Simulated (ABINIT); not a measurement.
# GaAs (Pmm2) in ABINIT: further runs, part 2 of 2

ABINIT 10.8.3 (patched build). The steps go on from the part before.

**4. Single point, HSE03(Libxc)**

run.abi reads:

```
# Pseudopotentials
pp_dirpath "./"
pseudos "As_ONCV_PBE-1.2.upf, Ga_ONCV_PBE-1.2.upf"

# Structure
acell 5.0551364361 9.9578702397 5.3329960963
rprim
     1.0000000000     0.0000000000     0.0000000000
     0.0000000000     1.0000000000     0.0000000000
     0.0000000000     0.0000000000     1.0000000000
ntypat 2
znucl 33 31
natom 2
typat 1 2
xred
     0.0000000000     0.0000000000     0.0006130000
     0.0000000000     0.5000000000     0.6493870000
chkprim 0
chksymtnons 0
tolsym 1.0e-6

# Plane-wave basis
ecut 46.0

# k points
kptopt 1
ngkpt 3 2 3
nshiftk 1
shiftk 0.0 0.0 0.0

# Exchange and correlation
ixc -427

# Bands and occupations
nband 11
occopt 1

# SCF cycle
nstep 60
diemac 6.0
toldfe 1.0e-7

# Output
iomode 3
prtwf 0
prteig 0
prtebands 0
prtden 1
prtvha 1
prtvclmb 1
prtpot 1
prtelf 1
```

Potentials or basis: SG15 NC PBE v1.2.

The run is started by

```console
mpirun --bind-to none -np 4 abinit run.abi > log 2>&1
```

run.abo:

```text
.Version 10.8.3 of ABINIT
 Symmetries : space group Pm m 2 (# 25); Bravais oP (primitive ortho.)
================================================================================
 Values of the parameters that define the memory need of the present run
     intxc =       0    ionmov =       0      iscf =       7    lmnmax =       6
     lnmax =       6     mgfft =      64  mpssoang =       3    mqgrid =    3041
     natom =       2  nloc_mem =       1    nspden =       1   nspinor =       1
    nsppol =       1      nsym =       4    n1xccc =       0    ntypat =       2
    occopt =       1   xclevel =       2
       mpw =        4010          nfft =       73728          nkpt =           8
================================================================================
================================================================================

--------------------------------------------------------------------------------
------------- Echo of variables that govern the present computation ------------
--------------------------------------------------------------------------------
 -outvars: echo values of preprocessed input variables --------
            acell      5.0551364361E+00  9.9578702397E+00  5.3329960963E+00 Bohr
              amu      7.49215900E+01  6.97230000E+01
          chkprim           0
      chksymtnons           0
           diemac      6.00000000E+00
             ecut      4.60000000E+01 Hartree
              ixc        -427
         kptrlatt        3    0    0      0    2    0      0    0    3
          kptrlen      1.51654093E+01
            natom           2
            nband          11
          nbandhf           9
            ngfft          32      64      36
             nkpt           8
           nkpthf          18
            nstep          60
             nsym           4
           ntypat           2
        prtebands           0
           prteig           0
           prtelf           1
           prtpot           1
         prtvclmb           1
           prtvha           1
            prtwf           0
          spgroup          25
           toldfe      1.00000000E-07 Hartree
           tolsym      1.00000000E-06
            typat      1  2
          usefock           1
           xangst      0.0000000000E+00  0.0000000000E+00  1.7299472988E-03
[... 148 lines left out ...]
       0.000000000000      0.500000000000      0.649387000000
 rms dE/dt=  6.7760E-03; max dE/dt=  1.6341E-02; dE/dt below (all hartree)
    1       0.000000000000      0.000000000000      0.016341183246
    2       0.000000000000      0.000000000000     -0.002906683445

 cartesian coordinates (angstrom) at end:
    1      0.00000000000000     0.00000000000000     0.00172994729882
    2      0.00000000000000     2.63473899820178     1.83263505145452

 cartesian forces (hartree/bohr) at end:
    1     -0.00000000000000    -0.00000000000000    -0.00180460161077
    2     -0.00000000000000    -0.00000000000000     0.00180460161077
 frms,max,avg= 1.0418872E-03 1.8046016E-03   0.000E+00  0.000E+00 -1.260E-03 h/b

 cartesian forces (eV/Angstrom) at end:
    1     -0.00000000000000    -0.00000000000000    -0.09279634586004
    2     -0.00000000000000    -0.00000000000000     0.09279634586004
 frms,max,avg= 5.3575995E-02 9.2796346E-02   0.000E+00  0.000E+00 -6.477E-02 e/A
 length scales=  5.055136436100  9.957870239700  5.332996096300 bohr
              =  2.675062998175  5.269477996404  2.822099998082 angstroms
 Fermi (or HOMO) energy (hartree) =   0.36805   Average Vxc (hartree)=  -0.31757
 Eigenvalues (hartree) for nkpt=   8  k points:
 kpt#   1, nband= 11, wtk=  0.05556, kpt=  0.0000  0.0000  0.0000 (reduced coord)
  -0.43134   -0.42113   -0.41223   -0.41119   -0.40932   -0.35067   -0.13496   -0.02630
   0.36805    0.45000    0.47930
 prteigrs : prtvol=0 or 1, do not print more k-points.

--- !EnergyTerms
iteration_state     : {dtset: 1, }
comment             : Components of total free energy in Hartree
kinetic             :  6.22915597550771E+01
hartree             :  2.58832394566993E+01
xc                  : -8.53828780103108E+00
Ewald energy        : -4.78752516093414E+01
psp_core            :  2.16578738332020E+00
local_psp           : -6.28702356034343E+01
non_local_psp+x     : -4.27627259446495E+01
total_energy        : -7.17059143633596E+01
...

--- !EnergyTermsDC
iteration_state     : {dtset: 1, }
comment             : '"Double-counting" decomposition of free energy'
band_energy         : -4.28479258216714E+00
Ewald energy        : -4.78752516093414E+01
psp_core            :  2.16578738332020E+00
xc_dc               : -2.17116992302077E+01
total_energy_dc     : -7.17059560383960E+01
...

 Cartesian components of stress tensor (hartree/bohr^3)
  sigma(1 1)=  7.76701643E-05  sigma(3 2)=  0.00000000E+00
  sigma(2 2)=  4.83123910E-04  sigma(3 1)=  0.00000000E+00
  sigma(3 3)= -1.07592010E-04  sigma(2 1)=  0.00000000E+00

-Cartesian components of stress tensor (GPa)         [Pressure= -4.4446E+00 GPa]
- sigma(1 1)=  2.28513513E+00  sigma(3 2)=  0.00000000E+00
- sigma(2 2)=  1.42139962E+01  sigma(3 1)=  0.00000000E+00
- sigma(3 3)= -3.16546621E+00  sigma(2 1)=  0.00000000E+00

== END DATASET(S) ==============================================================
================================================================================

 -outvars: echo values of variables after computation  --------
            acell      5.0551364361E+00  9.9578702397E+00  5.3329960963E+00 Bohr
           etotal     -7.1705914363E+01
            fcart     -0.0000000000E+00 -0.0000000000E+00 -1.8046016108E-03
                      -0.0000000000E+00 -0.0000000000E+00  1.8046016108E-03
           strten      7.7670164250E-05  4.8312391040E-04 -1.0759200956E-04
                       0.0000000000E+00  0.0000000000E+00  0.0000000000E+00
           xangst      0.0000000000E+00  0.0000000000E+00  1.7299472988E-03
                       0.0000000000E+00  2.6347389982E+00  1.8326350515E+00
             xred      0.0000000000E+00  0.0000000000E+00  6.1300000000E-04
                       0.0000000000E+00  5.0000000000E-01  6.4938700000E-01
 Calculation completed.
```

Hardware: 4 MPI ranks of Arm Neoverse N1, shared host.

These settings aren't checked as converged: the numbers below hold their error.

What came out:

| Item | Value |
| --- | --- |
| Free energy | -1951.2173 eV |
| Largest force | 0.093 eV/Å |
| Band gap on the k mesh | none (metal or under the smearing width) |
| Valence electrons inside the program's atomic spheres | As 2.33; Ga 10.74 |

Caveat: the k mesh is coarse (spacing up to 0.78 Å⁻¹), so the values aren't converged, least of all with exact exchange; exact exchange is summed on a coarse mesh, which widens gaps by tenths of an eV; the cutoff is too short for stress, so the log's stress isn't used; Libxc's HSE differs a little from that of other programs; the potentials were made for another functional, which shifts forces and pressure.

**5. Single point, PBE0-1/3**

run.abi: that of step 4 with these lines changed.

```diff
@@ -5,3 +5,3 @@
 # Structure
-acell 5.0551364361 9.9578702397 5.3329960963
+acell 2.675063 5.269478 2.8221 Angstrom
 rprim
@@ -31,7 +31,8 @@
 # Exchange and correlation
-ixc -427
+ixc 42
 
 # Bands and occupations
-nband 11
-occopt 1
+nband 13
+occopt 3
+tsmear 0.05 eV
 
@@ -39,3 +40,2 @@
 nstep 60
-diemac 6.0
 toldfe 1.0e-7
@@ -47,2 +47,4 @@
 prtebands 0
+enunit 1
+prtvol 2
 prtden 1
```

Potentials or basis: SG15 NC PBE v1.2.

The run is started by

```console
mpirun --bind-to none -np 4 abinit run.abi > log 2>&1
```

run.abo:

```text
.Version 10.8.3 of ABINIT
 Symmetries : space group Pm m 2 (# 25); Bravais oP (primitive ortho.)
================================================================================
 Values of the parameters that define the memory need of the present run
     intxc =       0    ionmov =       0      iscf =       7    lmnmax =       6
     lnmax =       6     mgfft =      64  mpssoang =       3    mqgrid =    3041
     natom =       2  nloc_mem =       1    nspden =       1   nspinor =       1
    nsppol =       1      nsym =       4    n1xccc =       0    ntypat =       2
    occopt =       3   xclevel =       2
       mpw =        4010          nfft =       73728          nkpt =           8
================================================================================
================================================================================

--------------------------------------------------------------------------------
------------- Echo of variables that govern the present computation ------------
[... 292 lines left out ...]
  sigma(3 3)= -1.16608114E-04  sigma(2 1)=  0.00000000E+00

-Cartesian components of stress tensor (GPa)         [Pressure= -5.2549E+00 GPa]
- sigma(1 1)= -7.61916208E+00  sigma(3 2)=  0.00000000E+00
- sigma(2 2)=  2.68147325E+01  sigma(3 1)=  0.00000000E+00
- sigma(3 3)= -3.43072916E+00  sigma(2 1)=  0.00000000E+00

== END DATASET(S) ==============================================================
================================================================================

 -outvars: echo values of variables after computation  --------
            acell      5.0551364395E+00  9.9578702465E+00  5.3329960999E+00 Bohr
           etotal     -7.1407457005E+01
            fcart     -0.0000000000E+00 -0.0000000000E+00 -5.0838593340E-03
                      -0.0000000000E+00 -0.0000000000E+00  5.0838593340E-03
           strten     -2.5897005539E-04  9.1141423183E-04 -1.1660811393E-04
                       0.0000000000E+00  0.0000000000E+00  0.0000000000E+00
           xangst      0.0000000000E+00  0.0000000000E+00  1.7299473000E-03
                       0.0000000000E+00  2.6347390000E+00  1.8326350527E+00
             xred      0.0000000000E+00  0.0000000000E+00  6.1300000000E-04
                       0.0000000000E+00  5.0000000000E-01  6.4938700000E-01
 Calculation completed.
```

Hardware: 4 MPI ranks of Arm Neoverse N1, shared host.

These settings aren't checked as converged: the numbers below hold their error.

Results:

```yaml
Free_energy: -1943.0959 eV
Largest_force: 0.261 eV/Å
Band_gap_on_the_k_mesh: none (metal or under the smearing width)
Valence_electrons_inside_the_program's_atomic_spheres: As 2.32; Ga 10.71
```

Caveat: the k mesh is coarse (spacing up to 0.78 Å⁻¹), so the values aren't converged, least of all with exact exchange; exact exchange is summed on a coarse mesh, which widens gaps by tenths of an eV; the cutoff is too short for stress, so the log's stress isn't used; the potentials were made for another functional, which shifts forces and pressure.
